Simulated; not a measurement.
The system is YRh.

```
CELL_PARAMETERS angstrom
3.40700 0.00000 0.00000
0.00000 3.40700 0.00000
0.00000 0.00000 3.40700
ATOMIC_POSITIONS crystal
Rh 0.00000 0.00000 0.00000
Y 0.50000 0.50000 0.50000
```

* Program: an electronic-structure code
* Task: single point
* Functional: PBE
* Potentials or basis: all-electron LAPW, scalar-relativistic
* Cutoff: 209 eV (chosen from the basis error)
* Basis error allowed: 0.001 eV/atom
* k mesh: 8 × 8 × 8
* Occupations: fermi-dirac, width 0.05 eV
* Spin: no spin polarisation

On this cell: pressure 2.8 GPa; largest force zero by symmetry; band gap on the k mesh none (metal or under the smearing width).

The same run follows on a disturbed copy (atoms moved at random, drawn with an rms of 0.05 Å):

```
Rh Y
1.0
     3.40700    0.00000    0.00000
     0.00000    3.40700    0.00000
     0.00000    0.00000    3.40700
Rh Y
1 1
Direct
  0.99611 0.98688 0.00742
  0.49327 0.49269 0.49225
```

**Question.** What changes?

**Answer.** The energy (extrapolated to zero smearing) moves by +3.0 meV/atom; pressure 2.9 GPa; largest force 0.212 eV/Å; band gap on the k mesh none (metal or under the smearing width).

Forces on the atoms (eV/Å):
```
Rh  -0.037  0.075 -0.194
Y    0.037 -0.075  0.194
```

Stress tensor (GPa, compression positive):
```
 2.97 -0.01  0.02
-0.01  2.95 -0.03
 0.02 -0.03  2.85
```

The runs don't all hold the same shells in valence.

Cost: of two timed runs behind this (PBE single point; inputs of 2 atoms), the shorter took 20 s of wall time and the longer 3.7 min, on one thread of Arm Neoverse N1. Launch command: `dft run input.yaml --threads 1 --pin off --max-ram 3072MiB --backend cpu --events-out ev --progress --plain --runs-dir out`. The hosts were shared, and the program was a development build.
